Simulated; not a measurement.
SrBrF: vacancy migration on the Sr sublattice

Level of theory: DFT PBE, scalar-relativistic, plane waves, PAW. Settings: plane waves to 420 eV, k-mesh 4×4×4 (Γ-centred), Gaussian smearing 0.05 eV. No spin polarisation.

The perfect supercell:

```xyz
24
Lattice="-8.4776 0.0000 0.0000 0.0000 -8.4776 0.0000 4.2388 4.2388 7.5794" Properties=species:S:1:pos:R:3 pbc="T T T"
Sr   -4.2388   -2.1194    6.1948
Sr   -4.2388    2.1194    6.1948
Sr    0.0000   -2.1194    6.1948
Sr    0.0000    2.1194    6.1948
Sr   -2.1194    0.0000    1.3846
Sr   -2.1194   -4.2388    1.3846
Sr   -6.3582    0.0000    1.3846
Sr   -6.3582   -4.2388    1.3846
Br   -2.1194   -4.2388    4.9245
Br   -2.1194    0.0000    4.9245
Br    2.1194   -4.2388    4.9245
Br    2.1194    0.0000    4.9245
Br    0.0000   -2.1194    2.6549
Br    0.0000   -6.3582    2.6549
Br   -4.2388   -2.1194    2.6549
Br   -4.2388   -6.3582    2.6549
F    -2.1194   -2.1194    0.0000
F    -2.1194   -6.3582    0.0000
F    -6.3582   -2.1194    0.0000
F    -6.3582   -6.3582    0.0000
F     0.0000   -4.2388    0.0000
F     0.0000    0.0000    0.0000
F    -4.2388   -4.2388    0.0000
F    -4.2388    0.0000    0.0000
```

Atom 1 (Sr) is removed, leaving a vacancy of charge -2 (uniform background), and atom 5 jumps 4.08 Å into it. The vacancy and the half-way point are each relaxed at fixed cell, keeping their symmetry. The supercell is small, and one in 8 of its Sr atoms is missing.

Q: How high does the half-way point lie?

A: 1.76 eV above the relaxed vacancy, with the jumping atom 0.00 Å off the straight line, where the cell's symmetry pins it, so a bent path, which could be lower, wasn't tried. This is the barrier if that point is a first-order saddle, which wasn't checked.

Cost: 2 runs of about 38 core-minutes in all, on Arm Neoverse V1 (shared hosts).